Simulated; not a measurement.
CH3SH on a (001) slab of MoS2 (R3m (No. 160)), 3 planes, outer planes S (top) and S (bottom), 1 a cell of 34.4 Å², relaxed and still whole (its atoms last):

```xyz
18
Lattice="6.3059 0.0000 0.0000 -3.1529 5.4611 0.0000 0.0000 0.0000 24.2540" Properties=species:S:1:pos:R:3 pbc="T T T"
S     3.1529    1.8204    8.0000
S     1.5765    4.5509    8.0000
S     0.0000    1.8204    8.0000
S    -1.5765    4.5509    8.0000
Mo    1.5769    0.9124    9.5712
Mo    0.0002    3.6391    9.5692
Mo    4.7284    0.9113    9.5611
Mo    3.1543    3.6391    9.5700
S     3.1577    1.8173   11.1365
S     1.5777    4.5561   11.1339
S    -0.0064    1.8164   11.1340
S    -1.5739    4.5525   11.1369
C     3.0719    3.2990   14.5018
S     1.4802    2.4408   14.2923
H     2.9738    4.1674   15.1622
H     3.7533    2.5721   14.9612
H     3.4863    3.6046   13.5330
H     0.8290    3.4599   13.6844
```

Method: DFT PBE+D3(BJ), scalar-relativistic, plane waves, PAW. Plane waves to 420 eV, a k mesh through Γ of 3×3×1 on the computed 18-atom cell and Gaussian smearing (0.05 eV); no spin polarisation. The cell repeats along c with a dipole correction in the vacuum.

It binds with 0.39 eV a molecule against the clean slab and the free molecule (no zero-point or thermal terms); its shortest contact is H–S 2.86 Å. Take first-order desorption with no barrier to adsorption, no reaction on the face and an assumed prefactor of 10^13 s⁻¹.

Q: How long does a molecule stay at 473 K?

A: τ = ν⁻¹·exp(E/k_BT) with k_BT = 0.0408 eV: E/k_BT = 9.6, so τ ≈ 1×10^-9 s. At about one hit a site a second (10⁻⁶ mbar) the coverage is near τ × 1 s⁻¹, so a layer needs roughly 7×10^2 mbar.

Q: Where does its peak lie in a desorption experiment heated at 1 K/s?

A: The peak obeys E/(k_B·T_p²) = (ν/β)·exp(−E/k_BT_p). Solving gives T_p ≈ 144 K (E/k_BT_p = 31.5). An error of 0.1 eV in E moves it by about 37 K, and larger molecules have larger prefactors, which lowers it.

Q: Is this physisorption or chemisorption?

A: The tightest contact, S–S 3.55 Å, is 1.69 times the sum of covalent radii, and deformation and lateral interaction add up to -0.05 eV; about 0.02 e cross the plane between them. This is physisorption.

Wall time of the runs, where recorded: PBE+D3(BJ) single point (3 runs, 6 to 18 atoms), 1 to 4.3 s each on 4 threads; PBE+D3(BJ) relaxation (5 runs, 6 to 18 atoms), 10 s to 2 min each on 4 threads; PBE+D3(BJ) cell relaxation (3 atoms), 31 s on one thread. They ran on various AMD EPYC, Arm Neoverse and Intel Xeon processors. Launch command of the longest: `dft run input.yaml --threads 4 --pin off --max-ram 10240MiB --backend cpu --events-out ev --progress --plain --runs-dir out`. This isn't a like-for-like benchmark. The hosts were shared, and the program was a development build.
